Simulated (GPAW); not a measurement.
Runs of GPAW 26.7.0 on MoP. It takes space group P-6m2 (No. 187, hexagonal). Conventional cell: a = 3.223 Å, b = 3.223 Å, c = 3.191 Å, α = 90.00°, β = 90.00°, γ = 120.00°. Mo (site symmetry -6m2) has 6 P at 2.45 Å as nearest neighbours. P (site symmetry -6m2) is surrounded by 6 Mo at 2.45 Å. 

```csv
task,level,potentials or basis,spin,cell,eigensolver,band path,band points,spin axis theta (degrees),spin axis phi (degrees),gap on the mesh (eV),pressure (GPa),relaxed volume (Å³/atom)
band structure,TPSS,"GPAW PAW data sets (gpaw-data 1.2.1), pw","SOC, no magnetisation",as given,davidson,"GMKGALHA,LM,KH",100,90,0,-,(b),-
band structure,LDA,"PAW data sets generated in the run's folder for this functional, pw",off,as given,-,"GMKGALHA,LM,KH",60,-,-,-,-7.4,-
relaxation of cell and atoms,SOGGA,"PAW data sets generated in the run's folder for this functional, pw",off,relaxed,-,-,-,-,-,none,0.0,14.14
relaxation of cell and atoms,PBEsol+D3(BJ),"PAW data sets generated in the run's folder for this functional, pw",off,relaxed,-,-,-,-,-,none,-0.2,(a)
relaxation of cell and atoms,PBEsol,"PAW data sets generated in the run's folder for this functional, pw",off,relaxed,-,-,-,-,-,none,0.0,14.15
```

Alike in all rows: k mesh 7 × 7 × 6; cutoff (eV) 600; smearing fermi-dirac 0.05 eV.

Problem. Estimate the missing entries.

Solution. (a) 13.77; (b) 1.1.

Caveats: the real-space grid changes only in steps as the cell moves (some runs); spin-orbit coupling was added after a scalar SCF, so levels and gaps hold it while energy, forces, pressure and moments don't (some runs); this program's spin-orbit splittings come out too wide for heavy elements (some runs); the PAW data sets were made with another functional, which shifts forces and pressure a little (some runs); pairwise dispersion overbinds metals, which lowers pressure and volume (some runs).

A k mesh can miss the band edges, and rows without SOC leave out spin-orbit coupling on Mo.

A gap of «none» marks a metal or a gap under the smearing width.

Runs at the PBE level aren't shown here.

Wall time of the runs with 2 atoms in the input: LDA band structure, 14 s; PBEsol+D3(BJ) cell relaxation, 37 s; PBEsol cell relaxation, 48 s; TPSS band structure, 49 s; SOGGA cell relaxation, 52 s. They ran on one thread of Intel Xeon 6975P-C (Granite Rapids) or Intel Xeon Platinum 8488C (Sapphire Rapids). Each time covers all that its run computed. The hosts were shared with other jobs, which can slow a run.
